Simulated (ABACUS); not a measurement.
Cr: equation of state with rSCAN

Cr:

```
CELL_PARAMETERS angstrom
-1.48445 1.48445 1.48445
1.48445 -1.48445 1.48445
1.48445 1.48445 -1.48445
ATOMIC_POSITIONS crystal
Cr 0.00000 0.00000 0.00000
```

| Quantity | Value |
| --- | --- |
| Program | ABACUS 3.10.1 |
| Task | equation of state |
| Functional | rSCAN |
| Potentials or basis | SG15 ONCV 1.2 PBE |
| Cutoff | 1497 eV |
| Density cutoff | 5987 eV |
| Basis | plane waves |
| k mesh | 8 × 8 × 8 |
| Occupations | fermi-dirac, width 0.05 eV |
| Spin | collinear spin, ferromagnetic start |
| Starting moments | [3.0] μB |

```json
{"Equilibrium volume": "11.49 Å³/atom (rough: see the caveat)", "Bulk modulus": "248 GPa (rough)"}
```

Energy against volume, from the lowest point:
| volume (Å³/atom) | energy (meV/atom) |
| --- | --- |
| 12.299 | 0.00 |
| 12.561 | 38.50 |
| 12.823 | 65.55 |
| 13.084 | 115.15 |
| 13.346 | 169.41 |
| 13.608 | 227.75 |
| 13.870 | 289.68 |

All runs of the series together: 3.4 min on 4 threads of Intel(R) Xeon(R) Platinum 8559C (Emerald Rapids) (shared host).

Caveat: the k mesh is coarse (spacing up to 0.37 Å⁻¹), so the values aren't converged; the fit is doubtful: noisy points or a state that changes with volume; the minimum lies near or beyond the end of the volumes run; the potentials were made for another functional, which shifts forces and pressure.
